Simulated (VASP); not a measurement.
## Ba2NF in VASP: the effect of functional

Crystal: Ba2NF.

```
CELL_PARAMETERS angstrom
4.10820 0.00000 0.00000
0.00000 4.10820 0.00000
0.00000 0.00000 5.59876
ATOMIC_POSITIONS crystal
Ba 0.50000 0.50000 0.50000
Ba 0.00000 0.00000 0.00000
F 0.50000 0.50000 0.00000
N 0.00000 0.00000 0.50000
```

The cell comes from a database or a generator and needn't be the stable form of this composition.

Alike in all runs:

- Program: VASP 6.6.1
- Task: band structure
- Cutoff: 520 eV
- k mesh: 5 × 5 × 4
- Occupations: fermi-dirac, width 0.05 eV
- Spin: no spin polarisation

```csv
functional,potentials or basis,pressure (GPa)
LDA,"VASP PAW LDA potentials, release 64 (Ba_sv, F, N)",?
PBEsol,"VASP PAW PBE potentials, release 64 (Ba_sv, F, N)",-2.6
RPBE,"VASP PAW PBE potentials, release 64 (Ba_sv, F, N)",2.2
revPBE,"VASP PAW PBE potentials, release 64 (Ba_sv, F, N)",1.7
BLYP,"VASP PAW PBE potentials, release 64 (Ba_sv, F, N)",2.4
AM05,"VASP PAW PBE potentials, release 64 (Ba_sv, F, N)",-1.7
PW91,"VASP PAW PBE potentials, release 64 (Ba_sv, F, N)",-0.2
r2SCAN,"VASP PAW PBE potentials, release 64 (Ba_sv, F, N)",-0.9
SCAN,"VASP PAW PBE potentials, release 64 (Ba_sv, F, N)",-1.4
TPSS,"VASP PAW PBE potentials, release 64 (Ba_sv, F, N)",-0.7
```

Problem. What does the run with functional LDA give?

Solution. Pressure -4.6 GPa.

Caveats: the PAW data sets were made with another functional, which shifts forces and pressure a little (some runs).

Runs at the PBE level aren't shown here.

Run times: 10 timed runs behind this (inputs of 4 atoms) needed 2 to 8.6 min of wall time each (median 2.3 min), on one MPI rank of AMD EPYC 7R13 (Zen 3). Among them: revPBE band structure, 2 min; RPBE band structure, 2.1 min; PW91 band structure, 2.2 min; BLYP band structure, 2.5 min; TPSS band structure, 7.3 min; SCAN band structure, 8.6 min. The times give a sense of scale, and aren't a controlled comparison. The hosts were shared, so the times are rough.
